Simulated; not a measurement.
Crystal: PbO (Litharge).

```
Pb O
1.0
     3.99000    0.00000    0.00000
     0.00000    3.99000    0.00000
     0.00000    0.00000    5.01000
Pb O
2 2
Direct
  0.50000 0.00000 0.76000
  0.00000 0.50000 0.24000
  0.50000 0.50000 0.00000
  0.00000 0.00000 0.00000
```

Program: an electronic-structure code. Alike in all runs: potentials or basis built-in PAW; cell as given. Hardware: 2 threads of Intel(R) Xeon(R) Processor @ 2.50GHz (Skylake/Cascade Lake), with other jobs on the host.

Problem. Order these runs on this cell by their wall time, lowest first.
A. task band structure; level PBEsol0; spin off; k mesh 4 × 4 × 3; cutoff (eV) 420; smearing fermi-dirac 0.05 eV; points for each segment of the path 4
B. task single point; level PBE; spin off; k mesh 7 × 7 × 6; cutoff (eV) 420; smearing gaussian 0.03 eV
C. task optical spectrum; level r2SCAN50+D3(BJ); spin off; k mesh 5 × 5 × 4; cutoff (eV) 500; smearing fermi-dirac 0.1 eV; broadening 0.05 eV
D. task band structure; level PBEsol; spin SOC, no magnetisation; k mesh 5 × 5 × 5; cutoff (eV) 420; smearing fermi-dirac 0.05 eV; points for each segment of the path 14
E. task band structure; level BLYP; spin off; k mesh 7 × 7 × 6; cutoff (eV) 420; smearing fermi-dirac 0.05 eV; points for each segment of the path 14

Solution. B (7 s), E (16 s), D (81 s), C (190 s), A (460 s).

Not every run made on this cell is shown here.
